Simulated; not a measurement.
Molecular dynamics of Mg7O8, charge -2

Input:

```yaml
crystal:
  lattice:
    - [0.0, 4.293, 4.293]
    - [4.293, 0.0, 4.293]
    - [4.293, 4.293, 0.0]
  atoms:
    - { symbol: Mg, position: [0.0, 0.0, 0.0] }
    - { symbol: O, position: [0.25, 0.25, 0.25] }
    - { symbol: Mg, position: [0.0, 0.0, 0.5] }
    - { symbol: O, position: [0.25, 0.25, 0.75] }
    - { symbol: Mg, position: [0.0, 0.5, 0.0] }
    - { symbol: O, position: [0.25, 0.75, 0.25] }
    - { symbol: Mg, position: [0.0, 0.5, 0.5] }
    - { symbol: O, position: [0.25, 0.75, 0.75] }
    - { symbol: Mg, position: [0.5, 0.0, 0.0] }
    - { symbol: O, position: [0.75, 0.25, 0.25] }
    - { symbol: Mg, position: [0.5, 0.0, 0.5] }
    - { symbol: O, position: [0.75, 0.25, 0.75] }
    - { symbol: Mg, position: [0.5, 0.5, 0.0] }
    - { symbol: O, position: [0.75, 0.75, 0.25] }
    - { symbol: O, position: [0.75, 0.75, 0.75] }
total_charge: -2
basis:
  ecutwfc: 420.0
kpoints:
  mp_grid: { grid: [2, 2, 2] }
hamiltonian:
  xc: pbe
scf:
  occupations: { method: fermi_dirac, width: 0.05 }
  lower_state_search: "off"
md:
  timestep: 1
  n_steps: 210
  ensemble: nvt_nose_hoover
  temperature: 1500.0
  initial_velocities: maxwell_boltzmann
  seed: 126339
  nose_hoover: { tau: 200.0, chain_length: 3 }
```

Launched with:

```bash
$ dft run input.yaml --threads 1 --pin off --max-ram 3072MiB --backend cpu --events-out ev --progress --plain --runs-dir out
```

It starts from an unrelaxed structure (largest force component 1.44 eV/Å).

Output, in part (step lines):

```
md step     0: t =     0.00 fs  T =  1500.0 K  F+E_penalty+E_count = -18007.74125500 eV  E_kin = 2.714460 eV  conserved = -18005.02679502 eV  (11 SCF iters)
md step     1: t =     1.00 fs  T =  1515.9 K  F+E_penalty+E_count = -18007.77006225 eV  E_kin = 2.743194 eV  conserved = -18005.02686826 eV  (7 SCF iters)
md step     2: t =     2.00 fs  T =  1523.1 K  F+E_penalty+E_count = -18007.78328109 eV  E_kin = 2.756352 eV  conserved = -18005.02692774 eV  (7 SCF iters)
md step     3: t =     3.00 fs  T =  1521.3 K  F+E_penalty+E_count = -18007.78001117 eV  E_kin = 2.753035 eV  conserved = -18005.02697041 eV  (7 SCF iters)
md step     4: t =     4.00 fs  T =  1510.0 K  F+E_penalty+E_count = -18007.75962674 eV  E_kin = 2.732622 eV  conserved = -18005.02699403 eV  (7 SCF iters)
md step     5: t =     5.00 fs  T =  1489.1 K  F+E_penalty+E_count = -18007.72181057 eV  E_kin = 2.694797 eV  conserved = -18005.02699658 eV  (3 SCF iters)
md step     6: t =     6.00 fs  T =  1458.6 K  F+E_penalty+E_count = -18007.66658223 eV  E_kin = 2.639583 eV  conserved = -18005.02697703 eV  (3 SCF iters)
md step     7: t =     7.00 fs  T =  1418.7 K  F+E_penalty+E_count = -18007.59431894 eV  E_kin = 2.567361 eV  conserved = -18005.02693472 eV  (3 SCF iters)
[... lines left out ...]
md step   209: t =   209.00 fs  T =  1074.8 K  F+E_penalty+E_count = -18006.19253231 eV  E_kin = 1.944968 eV  conserved = -18005.02526887 eV  (2 SCF iters)
md step   210: t =   210.00 fs  T =   998.3 K  F+E_penalty+E_count = -18006.04827154 eV  E_kin = 1.806568 eV  conserved = -18005.02501202 eV  (8 SCF iters)
```

The steps, from the saved trajectory:

| time (fs) | T (K) | potential energy less start (eV) | conserved less start (meV/atom) |
| --- | --- | --- | --- |
| 0.0 | 1500 | 0.000 | 0.00 |
| 7.0 | 1419 | 0.147 | -0.01 |
| 14.0 | 936 | 1.022 | 0.05 |
| 21.0 | 420 | 1.957 | 0.13 |
| 28.0 | 326 | 2.129 | 0.12 |
| 35.0 | 612 | 1.615 | 0.04 |
| 42.0 | 861 | 1.172 | 0.03 |
| 49.0 | 948 | 1.028 | 0.06 |
| 56.0 | 1016 | 0.919 | 0.07 |
| 63.0 | 1137 | 0.717 | 0.05 |
| 70.0 | 1165 | 0.688 | 0.03 |
| 77.0 | 996 | 1.015 | 0.05 |
| 84.0 | 717 | 1.538 | 0.08 |
| 91.0 | 564 | 1.829 | 0.11 |
| 98.0 | 705 | 1.589 | 0.07 |
| 105.0 | 920 | 1.223 | 0.04 |
| 112.0 | 991 | 1.124 | 0.06 |
| 119.0 | 1007 | 1.128 | 0.09 |
| 126.0 | 1138 | 0.926 | 0.08 |
| 133.0 | 1274 | 0.721 | 0.03 |
| 140.0 | 1159 | 0.973 | 0.04 |
| 147.0 | 842 | 1.585 | 0.10 |
| 154.0 | 667 | 1.929 | 0.11 |
| 161.0 | 730 | 1.842 | 0.09 |
| 168.0 | 865 | 1.632 | 0.05 |
| 175.0 | 883 | 1.637 | 0.10 |
| 182.0 | 999 | 1.467 | 0.12 |
| 189.0 | 1330 | 0.918 | 0.08 |
| 196.0 | 1616 | 0.461 | 0.02 |
| 203.0 | 1499 | 0.738 | 0.02 |
| 210.0 | 998 | 1.693 | 0.12 |

The run went to its last step. The conserved energy stayed within 0.14 meV per atom of its start (net change 0.12 meV per atom), so the integration is sound. The mean temperature of the second half is 29 % below the set value. A run of 0.21 ps of so small a system gives no equilibrium averages. Limits of this set-up: coarse k mesh, charged cell in a uniform background, uncorrected.

Mean squared displacements from the first frame to the last, about the centre of mass: Mg 0.04 Å², O 0.05 Å².

Last frame:

```xyz
15
Lattice="0.0000 4.2930 4.2930 4.2930 0.0000 4.2930 4.2930 4.2930 0.0000" Properties=species:S:1:pos:R:3
Mg -0.100 0.160 0.083
O 2.170 2.194 2.094
Mg 2.308 2.081 -0.040
O 4.263 4.413 2.094
Mg 2.245 -0.064 2.088
O 4.178 2.042 4.296
Mg 4.434 2.008 2.119
O 6.461 4.370 4.292
Mg 0.141 2.108 1.895
O 1.845 4.448 4.283
Mg 2.223 4.117 2.255
O 4.253 6.802 4.355
Mg 1.930 2.140 4.288
O 4.145 4.169 6.598
O 6.570 6.404 6.624
```

Run time: 9.2 min on 1 thread of Arm Neoverse V1, with other jobs on the host, peak memory 0.48 GiB.
